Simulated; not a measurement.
BN: the effect of functional

BN:

```
N B
1.0
     2.54105    0.00000    0.00000
    -1.26312    2.20487    0.00000
    -0.63896   -1.10243    3.06231
N B
1 1
Direct
  0.66851 0.33238 0.98500
  0.97964 0.98350 0.00181
```

The cell comes from a database or a generator and needn't be the stable form of this composition.

The cell isn't the ideal one: volume scaled by 1.04.

Alike in all runs:

```yaml
Program: an electronic-structure code
Task: single point
Potentials_or_basis: all-electron LAPW, scalar-relativistic
Basis_error_allowed: 0.001 eV/atom
k_mesh: 13 × 13 × 9
Occupations: fermi-dirac, width 0.05 eV
Spin: no spin polarisation
```

```tsv
functional	cutoff	gap on the mesh (eV)	pressure (GPa)	largest force (eV/Å)
LDA	547 eV (chosen from the basis error)	2.66	-13.4	2.48
PBEsol	545 eV (chosen from the basis error)	2.73	-8.3	2.50
r2SCAN	544 eV (chosen from the basis error)	?	?	?
```

Question: What does the run with functional r2SCAN give?

Answer: gap on the mesh 3.30 eV; pressure -9.3 GPa; largest force 2.51 eV/Å.

Caveats: an odd mesh through Γ misses points on the zone boundary, where band edges often lie; forces of over 1 eV/Å show positions far from the minimum, so gaps and moduli don't describe the material at rest.

Wall-clock times with 2 atoms in the input: PBEsol single point, 3.6 min; r2SCAN single point, 3.7 min; LDA single point, 3.7 min. They ran on one thread of Arm Neoverse N1. Each time covers all that its run computed. The hosts were shared with other jobs. The program was a development build.
